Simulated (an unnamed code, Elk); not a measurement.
# Core levels of HfTc

```xyz
2
Lattice="3.2700 0.0000 0.0000 0.0000 3.2700 0.0000 0.0000 0.0000 3.2700" Properties=species:S:1:pos:R:3 pbc="T T T"
Hf    0.0000    0.0000    0.0000
Tc    1.6350    1.6350    1.6350
```

Atom numbers follow the list: Hf1, Tc2.

The cell is COD entry 1523439, as deposited and not checked against the literature; nothing was relaxed.

Spin polarisation is left out, and whether a magnetic state lies lower isn't shown here.

These are results of DFT, PBE, all-electron APW+lo, Dirac cores, scalar-relativistic bands in Elk 11.2.3 with local patches, not measurements.

Sampling and basis: a Γ-centred 9×9×9 k mesh, Fermi–Dirac smearing of 0.0544 eV, R·Kmax = 8 on the mean sphere radius, lmax = 10, no spin polarisation; the unnamed code's LAPW agrees with Elk's plain run of this crystal in finding no gap (where the two part, Elk's levels and gaps are left out).

Levels are Kohn–Sham eigenvalues in eV below the Fermi level. Cores are solved by the Dirac equation on point nuclei, without Breit or QED terms; the bands are scalar-relativistic. These are initial-state values: measured binding energies are usually larger (except deep s levels of the heaviest atoms), while splittings and shifts carry over better.

Tc2 (sphere radius 2.37 bohr, 41.08 e inside): 1s 20851.2, 2s 2967.9, 2p1/2 2736.2, 2p3/2 2617.9, 3s 510.82, 3p1/2 421.77, 3p3/2 401.99, 3d3/2 244.50, 3d5/2 240.69

**Question.** List the core levels of Hf1.

**Answer.** 1s 65196.2, 2s 11137.8, 2p1/2 10636.2, 2p3/2 9444.2, 3s 2533.2, 3p1/2 2311.1, 3p3/2 2055.6, 3d3/2 1680.07, 3d5/2 1624.36, 4s 505.67, 4p1/2 414.68, 4p3/2 356.22, 4d3/2 206.81, 4d5/2 196.10.

**Question.** What are the spin–orbit splittings of the core shells of Hf1?

**Answer.** 2p 1192.0 eV, 3p 255.5 eV, 3d 55.7 eV, 4p 58.5 eV, 4d 10.7 eV.

Shifts from these values (positive: deeper below the Fermi level) under changes of the run:

```tsv
change	Hf1 1s (eV)	Hf1 4d5/2 (eV)	Tc2 1s (eV)	Tc2 3d5/2 (eV)
volume scaled by 1.03	+0.11	+0.10	+0.05	+0.04
functional PBEsol	-24.68	-0.22	-12.73	+0.01
volume scaled by 0.97	-0.11	-0.10	-0.04	-0.04
functional LDA	-56.22	-0.38	-28.44	+0.15
```

Wall time with 2 atoms in the input: unnamed code, 79 s, on one thread of AMD EPYC 7R43 (Zen 3) or Arm Neoverse N1 (where recorded). Some hosts were shared with other jobs. The unnamed code was a development build.
